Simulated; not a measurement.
# Mo4H2SeS8: reference runs

How does Mo4H2SeS8 come out in PBE? The cell is run as given.

Everything below comes from runs of the program. Logs are shortened: lines on timing, memory, paths and dates and some standing lists are left out, and cuts for length are marked.

### 1 The cell of the first run

The cell holds a slab with vacuum, 15 atoms: a = 6.326 Å, b = 6.326 Å, c = 22.477 Å, α = 90.00°, β = 90.00°, γ = 120.00°.

### 2 Single point, PBE

input.yaml reads:

```yaml
crystal:
  lattice:
    - [6.3260014271, 0.0, 0.0]
    - [-3.1630007137, 5.4784779403, 0.0]
    - [0.0, 0.0, 22.476793365]
  atoms:
    - { symbol: S, position: [0.6666666667, 0.3333333333, 0.3559226563] }
    - { symbol: S, position: [0.6666666667, 0.8333333333, 0.3559226563] }
    - { symbol: S, position: [0.1666666667, 0.3333333333, 0.3559226563] }
    - { symbol: S, position: [0.1666666667, 0.8333333333, 0.3559226563] }
    - { symbol: Mo, position: [0.3333333333, 0.1666666667, 0.4227494863] }
    - { symbol: Mo, position: [0.3333333333, 0.6666666667, 0.4227494863] }
    - { symbol: Mo, position: [0.8333333333, 0.1666666667, 0.4227494863] }
    - { symbol: Mo, position: [0.8333333333, 0.6666666667, 0.4227494863] }
    - { symbol: S, position: [0.6666666667, 0.3333333333, 0.4895490734] }
    - { symbol: S, position: [0.6666666667, 0.8333333333, 0.4895490734] }
    - { symbol: S, position: [0.1666666667, 0.3333333333, 0.4895490734] }
    - { symbol: S, position: [0.1666666667, 0.8333333333, 0.4895490734] }
    - { symbol: Se, position: [0.0881430968, 0.8052192453, 0.6378486972] }
    - { symbol: H, position: [-0.0809124438, 0.9081545132, 0.6240388981] }
    - { symbol: H, position: [0.1666666667, 0.8333333333, 0.572301091] }
hamiltonian:
  xc: pbe
  pseudopotentials: { kind: paw }
kpoints:
  mp_grid: { grid: [5, 5, 1] }
scf:
  occupations: { method: fermi_dirac, width: 0.05 }
output:
  forces: true
  eigenvalues: true
efield:
  axis: 3
  dipole_correction: true
  ramp_width: 0.04
```

Potentials or basis: built-in PAW.

Command:

```sh
dft run input.yaml --threads 4 --pin off --max-ram 11264MiB --backend cpu --events-out ev --progress --plain --runs-dir out
```

Log:

```text
Warning: RAYON_NUM_THREADS=4 ignored (pool sized by the plan → 4); use --threads N
Engine: dft, aarch64-unknown-linux-gnu
Pseudopotentials: kind: paw
Pseudopotential: S, paw, valence charge 6, recommended cutoff 420 eV (normal), S.paw
Pseudopotential: Mo, paw, valence charge 14, recommended cutoff 420 eV (normal), Mo.paw
Pseudopotential: Se, paw, valence charge 16, recommended cutoff 420 eV (normal), Se.paw
Pseudopotential: H, paw, valence charge 1, recommended cutoff 420 eV (normal), H.paw
Functional definition: PBE
  parameter kappa = 0.804
  parameter beta = 0.06672455060314922
  exchange = pbe_x(kappa = kappa, mu = beta*pi^2/3)
  correlation = pbe_c(beta = beta)
Crystal: 15 atoms, lattice volume = 778.975 Å³
Basis set: ecut = 420 eV, 15231 PW (Γ), exchange–correlation on 90×90×320 points (8 copies of the dense FFT grid, shifted against one another)
Bands: 76, of which v1, the nominal top of the filled ones, is band 61 counted from 1 (60 counted from 0)
Symmetry: 1 space group operations
Space group: P1 (ITA 1), of the structure as read, at distance tolerance 9.2e-5 Å
k-points: 13 of 25 (time reversal used)
Non-local potential: S, projectors of the file, l = 0: 2, l = 1: 2, l = 2: 2
Non-local potential: Mo, projectors of the file, l = 0: 3, l = 1: 2, l = 2: 2, l = 3: 1
Non-local potential: Se, projectors of the file, l = 0: 2, l = 1: 2, l = 2: 3, l = 3: 1
Non-local potential: H, projectors of the file, l = 0: 2, l = 1: 1
PAW form: soft (Blöchl's): semilocal exchange-correlation on the pseudo side does not see the compensation charge
PAW one-centre angular grid: S, 110 points (default); XC on 64 Gauss nodes
PAW one-centre angular grid: Mo, 590 points (default); XC on 64 Gauss nodes
PAW one-centre angular grid: Se, 590 points (default); XC on 64 Gauss nodes
PAW one-centre angular grid: H, 110 points (default); XC on 64 Gauss nodes
Initial density: superposition of atomic densities (neutral atoms: chi_scale 0, normalization atom), corrected by the library's trained network
Initial wavefunctions: pseudopotential atomic-orbital guess
Functional: x = pbe(κ = 0.804, μ = 0.2195149727645171), c = pbe(β = 0.06672455060314922)
SCF iter   1: F=—  HF=-32551.186660 eV  |F-HF|=—  |Δ(HF+E_count)|=         —  Δρ=3.23e-3  dr2=9.90e-2  ethr=1.77e-3  p=-0.006 e·Å  D=-1.50e-3 V/Å  ΔV_dip=0.03 eV  dr2_dipole=2.99e-2  V_vac-E_F(+/−)=5.28/5.25 eV  ⟨swp⟩=8.2  Hψ=4525  notcnv=0
efield: sawtooth ramp at fractional position 0.9769 (placed from the atoms, in the widest stretch of the axis that holds none; the zero of the levels goes with the place), width 0.0400; the density the first Hamiltonian is built on has a dipole p = -0.006 e·Å; the dipole correction subtracts the counter field D = -1.50e-3 V/Å, which shifts the + side's vacuum level by +0.03 eV against the − side's; the planar-averaged density in the ramp window peaks in size at 3.0e-5 e/Å³
preconditioner: auto → Resta (q_TF=auto, 2.003 Å⁻¹)  ε∞=3.1  [insulator: Δε(μ)=1.423 eV  Ē_g=8.178 eV  σ=0.050 eV  W_gap=1.00  n_scr=86 (ndim 8)  ℏωp=11.9 eV  f_vac=0.643  D(μ)=0.00/eV (n_scr^D=0)  ε∞_Penn≈3.1  vacuum switching on, ρ_ref=4.9e-3 e/Å³]
SCF iter   2: F=—  HF=-32551.182341 eV  |F-HF|=—  |Δ(HF+E_count)|=   4.32e-3  Δρ=1.92e-3  dr2=4.03e-2  ethr=8.12e-5  p=-0.118 e·Å  D=-2.75e-2 V/Å  ΔV_dip=0.62 eV  dr2_dipole=5.69e-4  V_vac-E_F(+/−)=5.51/4.89 eV  ⟨swp⟩=3.0  Hψ=2155  notcnv=0  defer=50
SCF iter   3: F=—  HF=-32551.189143 eV  |F-HF|=—  |Δ(HF+E_count)|=   6.80e-3  Δρ=1.27e-3  dr2=3.42e-2  ethr=3.30e-5  p=-0.116 e·Å  D=-2.69e-2 V/Å  ΔV_dip=0.60 eV  dr2_dipole=7.25e-3  V_vac-E_F(+/−)=5.53/4.93 eV  ⟨swp⟩=2.0  Hψ=1439  notcnv=0  defer=50
SCF iter   4: F=—  HF=-32551.187739 eV  |F-HF|=—  |Δ(HF+E_count)|=   1.40e-3  Δρ=5.13e-4  dr2=2.98e-3  ethr=2.80e-5  p=-0.150 e·Å  D=-3.49e-2 V/Å  ΔV_dip=0.78 eV  dr2_dipole=2.91e-6  V_vac-E_F(+/−)=5.58/4.79 eV  ⟨swp⟩=2.0  Hψ=1200  notcnv=0  defer=50
SCF iter   5: F=—  HF=-32551.188378 eV  |F-HF|=—  |Δ(HF+E_count)|=   6.39e-4  Δρ=3.64e-4  dr2=2.78e-3  ethr=2.44e-6  p=-0.158 e·Å  D=-3.67e-2 V/Å  ΔV_dip=0.83 eV  dr2_dipole=6.46e-5  V_vac-E_F(+/−)=5.59/4.76 eV  ⟨swp⟩=2.0  Hψ=1344  notcnv=0  defer=50
SCF iter   6: F=—  HF=-32551.188176 eV  |F-HF|=—  |Δ(HF+E_count)|=   2.03e-4  Δρ=9.60e-5  dr2=8.22e-5  ethr=2.28e-6  p=-0.158 e·Å  D=-3.68e-2 V/Å  ΔV_dip=0.83 eV  dr2_dipole=7.18e-7  V_vac-E_F(+/−)=5.59/4.76 eV  ⟨swp⟩=2.0  Hψ=1131  notcnv=0  defer=50
SCF iter   7: F=—  HF=-32551.188063 eV  |F-HF|=—  |Δ(HF+E_count)|=   1.13e-4  Δρ=5.55e-5  dr2=5.49e-5  ethr=6.73e-8  p=-0.159 e·Å  D=-3.70e-2 V/Å  ΔV_dip=0.83 eV  dr2_dipole=7.60e-7  V_vac-E_F(+/−)=5.59/4.76 eV  ⟨swp⟩=2.0  Hψ=1732  notcnv=0  defer=53
SCF iter   8: F=—  HF=-32551.188062 eV  |F-HF|=—  |Δ(HF+E_count)|=   7.51e-7  Δρ=1.93e-5  dr2=3.65e-6  ethr=4.50e-8  p=-0.159 e·Å  D=-3.69e-2 V/Å  ΔV_dip=0.83 eV  dr2_dipole=4.16e-7  V_vac-E_F(+/−)=5.59/4.76 eV  ⟨swp⟩=2.0  Hψ=1230  notcnv=0  defer=53
SCF iter   9: F=—  HF=-32551.188064 eV  |F-HF|=—  |Δ(HF+E_count)|=   2.12e-6  Δρ=7.49e-6  dr2=6.59e-7  ethr=2.99e-9  p=-0.159 e·Å  D=-3.70e-2 V/Å  ΔV_dip=0.83 eV  dr2_dipole=1.39e-10  V_vac-E_F(+/−)=5.59/4.76 eV  ⟨swp⟩=2.0  Hψ=1351  notcnv=0  defer=53
SCF iter  10: F=—  HF=-32551.188065 eV  |F-HF|=—  |Δ(HF+E_count)|=   3.94e-7  Δρ=8.38e-6  dr2=1.44e-6  ethr=5.40e-10  p=-0.159 e·Å  D=-3.70e-2 V/Å  ΔV_dip=0.83 eV  dr2_dipole=5.58e-11  V_vac-E_F(+/−)=5.59/4.76 eV  ⟨swp⟩=2.0  Hψ=1409  notcnv=0  defer=53
SCF iter  11: F=-32551.188065 eV  HF=-32551.188065 eV  |F-HF|=4.62e-8  |Δ(HF+E_count)|=   1.45e-7  Δρ=1.72e-6  dr2=2.23e-8  ethr=8.20e-11  p=-0.159 e·Å  D=-3.70e-2 V/Å  ΔV_dip=0.83 eV  dr2_dipole=4.49e-10  V_vac-E_F(+/−)=5.59/4.76 eV  ⟨swp⟩=12.7  Hψ=4935  notcnv=0
SCF 1 converged in 11 iterations: F = -32551.188065 eV  dr2 = 2.23e-8
SCF converged after 11 iterations
Free energy (F): -32551.188065 eV
Harris-Foulkes:  -32551.188065 eV  (|F-HF|=4.62e-8)
Internal energy: -32551.188028 eV  (E = F + TS)
E sigma→0 (E₀):  -32551.188046 eV
Entropy (-TS):   -0.000037 eV (-0.002 meV/atom)
Fermi energy:    -0.177185 eV
Dipole field:    D = -0.036980 V/Å  (p = -0.159194 e·Å, saw-weighted, corrected)
Work function:   Φ+ = 5.5882 eV   Φ− = 4.7570 eV
Levels:          The Fermi level and band energies are counted from a zero that moves with the ramp; work functions are not
--- Per-component energies (eV) ---
  E_band       = -2357.586095
  E_kinetic    = 2782.737143
  E_local      = -84010.590746  (includes V_loc(G=0)·N_el)
  E_nonlocal   = 205.660551
  E_hartree    = 40406.197317
  E_xc         = -1639.804035
  E_vxc        = -1746.023261  (∫ρ·V_xc dr)
  E_paw        = -19519.812761  (= ΣΔE_a)
  E_vpaw       = -397.394618  (= ΣTr[D̂ρ^β])
  E_aug_tail   = -0.002794  (compensation charges beyond the density's cutoff)
  E_efield     = 0.002943  (sawtooth field / dipole correction)
  E_vefield    = -4.360213  (∫n·V_field dr)
  E_ewald      = 29224.424354
  E_smearing   = -0.000037  (= −TS)
  E_closure    = -0.000000  (closes the sum)
  Σ components = -32551.188065   (vs F -32551.188065, Δ=0.00e0)
--- Forces (eV/Å), atoms counted from 1 ---
  atom   1  S     -0.01143161     0.00797261    -1.39728502
  atom   2  S      0.00019211    -0.01124034    -1.39053798
  atom   3  S      0.00726575     0.00540846    -1.38761706
  atom   4  S     -0.00036143     0.00052489    -1.39703836
  atom   5  Mo     0.01931456     0.03008398    -0.05331436
  atom   6  Mo     0.00697115    -0.00871068    -0.02409665
  atom   7  Mo    -0.00975440     0.01883438    -0.04848035
  atom   8  Mo    -0.00279659    -0.03068436     0.03948674
  atom   9  S      0.01272546    -0.01253649     1.44233247
  atom  10  S     -0.00734315     0.02120150     1.42696224
  atom  11  S     -0.01772829    -0.01304996     1.44326872
  atom  12  S      0.11618155     0.03847136     0.16365855
  atom  13  Se    -0.79551528     0.34881612    -0.03315141
  atom  14  H      0.92858320    -0.35799592     0.15308274
  atom  15  H     -0.24631896    -0.03708515     1.06278761
  max |Σ_I F_I| component: 5.79e-5 eV/Å
--- Band table (eV; the first three rows and the last of 13) ---
  k-point 0: bands = ["-62.2259", "-62.1890", "-62.1819", "-62.1768", "-47.0744", "-47.0579", "-46.8876", "-46.8181", "-46.7877", "-36.6000", "-36.5963", "-36.5927", "-36.3989", "-36.3200", "-36.3120", "-36.3050", "-36.2788", "-36.2769", "-36.2738", "-36.1814", "-36.1812", "-15.7993", "-14.3064", "-13.9675", "-13.8385", "-13.8305", "-13.6579", "-13.5765", "-13.5674", "-12.7681", "-7.4961", "-7.4122", "-7.4050", "-7.3335", "-6.4441", "-6.3125", "-6.3063", "-6.0746", "-5.6606", "-5.6513", "-4.9070", "-4.8697", "-4.8681", "-4.8567", "-4.3892", "-4.3890", "-4.0168", "-3.1712", "-3.1698", "-3.1412", "-3.1222", "-3.0745", "-2.5600", "-2.5570", "-2.5327", "-2.5293", "-2.0470", "-2.0399", "-1.9033", "-1.1148", "-0.6781", "0.8365", "0.8397", "0.8404", "1.4034", "1.4103", "1.4281", "1.4286", "1.4324", "1.8333", "1.8354", "2.5758", "2.6263", "2.6568", "3.1983", "3.2098"]
  k-point 1: bands = ["-62.2221", "-62.1892", "-62.1855", "-62.1768", "-47.0744", "-47.0579", "-46.8876", "-46.8181", "-46.7877", "-36.5793", "-36.5711", "-36.5578", "-36.3909", "-36.3214", "-36.3190", "-36.3054", "-36.3008", "-36.2957", "-36.2680", "-36.2222", "-36.1903", "-15.6469", "-14.2799", "-14.0894", "-13.9225", "-13.8390", "-13.6936", "-13.6045", "-13.5573", "-12.7677", "-7.3481", "-7.2263", "-7.2166", "-7.1620", "-6.4616", "-6.4290", "-6.2069", "-5.9969", "-5.5560", "-5.5373", "-4.9701", "-4.7874", "-4.7444", "-4.7163", "-4.6516", "-4.2260", "-4.0897", "-3.7415", "-3.4025", "-3.1820", "-3.1735", "-3.0772", "-3.0608", "-2.7721", "-2.7255", "-2.3567", "-2.1764", "-1.9889", "-1.9318", "-1.2371", "-0.7113", "0.8327", "0.8742", "0.8756", "1.2580", "1.2855", "1.4203", "1.4282", "1.4722", "1.6493", "1.7045", "2.4708", "2.5567", "2.5697", "2.9638", "3.0686"]
  k-point 2: bands = ["-62.2130", "-62.1952", "-62.1887", "-62.1768", "-47.0744", "-47.0579", "-46.8876", "-46.8181", "-46.7877", "-36.5366", "-36.5252", "-36.4562", "-36.3706", "-36.3494", "-36.3428", "-36.3388", "-36.3272", "-36.3193", "-36.3049", "-36.2452", "-36.2134", "-15.2291", "-14.6507", "-14.1256", "-13.9324", "-13.8523", "-13.8313", "-13.6076", "-13.5401", "-12.7665", "-7.0741", "-6.8688", "-6.8295", "-6.7978", "-6.5889", "-6.5737", "-6.0754", "-5.4956", "-5.3851", "-5.2624", "-5.2469", "-4.9230", "-4.7403", "-4.7159", "-4.4804", "-4.4062", "-4.2050", "-4.1960", "-3.9079", "-3.7874", "-3.7789", "-3.2034", "-2.9379", "-2.8808", "-2.6329", "-2.3587", "-2.1642", "-2.0410", "-2.0268", "-1.7002", "-0.7819", "0.8387", "0.8439", "0.9465", "1.0425", "1.0643", "1.2679", "1.3829", "1.4733", "1.4846", "1.9574", "1.9864", "2.0048", "2.2925", "2.8222", "3.2506"]
  k-point 12: bands = ["-62.2149", "-62.1962", "-62.1842", "-62.1785", "-47.0744", "-47.0579", "-46.8876", "-46.8181", "-46.7877", "-36.5492", "-36.5120", "-36.5077", "-36.3762", "-36.3663", "-36.3344", "-36.3203", "-36.3051", "-36.2920", "-36.2783", "-36.2767", "-36.2100", "-15.3607", "-14.3692", "-14.2384", "-14.1067", "-13.8015", "-13.6889", "-13.6759", "-13.5027", "-12.7649", "-7.1393", "-6.9517", "-6.9174", "-6.8524", "-6.8205", "-6.1530", "-5.9371", "-5.8786", "-5.4703", "-5.3623", "-5.1406", "-4.9561", "-4.7442", "-4.6643", "-4.5403", "-4.4057", "-4.2214", "-3.9624", "-3.9343", "-3.7762", "-3.3579", "-3.3414", "-3.0962", "-2.7810", "-2.5800", "-2.2855", "-2.2824", "-2.0695", "-1.7639", "-1.5330", "-0.7230", "0.5681", "0.8327", "0.8591", "1.0927", "1.1395", "1.1957", "1.2007", "1.3621", "1.8990", "1.9941", "2.0427", "2.1741", "2.2227", "3.1258", "3.1570"]
```

It took 30 s on 4 threads of Arm Neoverse V1, shared host; peak memory 1.9 GiB.

What came out:

```
Free energy                     : -32551.1881 eV
Largest force                   : 1.443 eV/Å
Band gap on the k mesh          : 0.98 eV, indirect (least direct gap 1.05 eV)
Work function of the upper face : 5.59 eV
Work function of the lower face : 4.76 eV
Dipole across the slab          : -0.159 e·Å
```

Forces in eV/Å, atoms in the order of the input:
```
S   -0.011  0.008 -1.397
S    0.000 -0.011 -1.391
S    0.007  0.005 -1.388
S    0.000  0.001 -1.397
Mo   0.019  0.030 -0.053
Mo   0.007 -0.009 -0.024
Mo  -0.010  0.019 -0.048
Mo  -0.003 -0.031  0.039
S    0.013 -0.013  1.442
S   -0.007  0.021  1.427
S   -0.018 -0.013  1.443
S    0.116  0.038  0.164
Se  -0.796  0.349 -0.033
H    0.929 -0.358  0.153
H   -0.246 -0.037  1.063
```

Levels at points of the mesh, in eV from the valence-band top:
```
           k point  band 58  band 59  band 60  band 61  band 62  band 63  band 64  band 65
(0.00, 0.00, 0.00)    -1.36    -1.23    -0.44     0.00     1.51     1.52     1.52     2.08
```

Caveat: odd divisions of the mesh miss points on the zone boundary, where band edges often lie, so the gap on the mesh can be too wide.
